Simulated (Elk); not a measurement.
MgS (Niningerite):

```xyz
2
Lattice="0.0000 2.6016 2.6016 2.6016 0.0000 2.6016 2.6016 2.6016 0.0000" Properties=species:S:1:pos:R:3 pbc="T T T"
S     2.6016    2.6016    2.6016
Mg    0.0000    0.0000    0.0000
```

Base run:

| Property | Result |
| --- | --- |
| Program | Elk 11.2.3 (patched build) |
| Functional | PBEsol |
| Potentials or basis | APW+lo |
| rgkmax | 8 |
| k mesh | 9 × 9 × 9 |
| Occupations | fermi-dirac, width 0.05 eV |
| Spin | no spin polarisation |

Its results: band gap on the k mesh 2.84 eV, indirect (least direct gap 3.60 eV).

Question: The run is repeated on the same cell with these changes: functional from PBEsol to TB-mBJ. What comes out?

Answer: Band gap on the k mesh 4.13 eV, indirect (least direct gap 5.22 eV).

Caveats: the mesh misses the band edges, which the band path finds closer together; this is a model potential without an energy functional, so only levels have meaning (some runs).

Not every run made on this cell is shown here.

Wall times with 2 atoms in the input: PBEsol band structure, 10 s on 2 threads of Arm Neoverse V2; TB-mBJ band structure, 32 s on 4 threads of Intel Xeon Platinum 8259CL (Skylake/Cascade Lake). The times give a sense of scale, and aren't a controlled comparison. The hosts were shared with other jobs, which can slow a run.
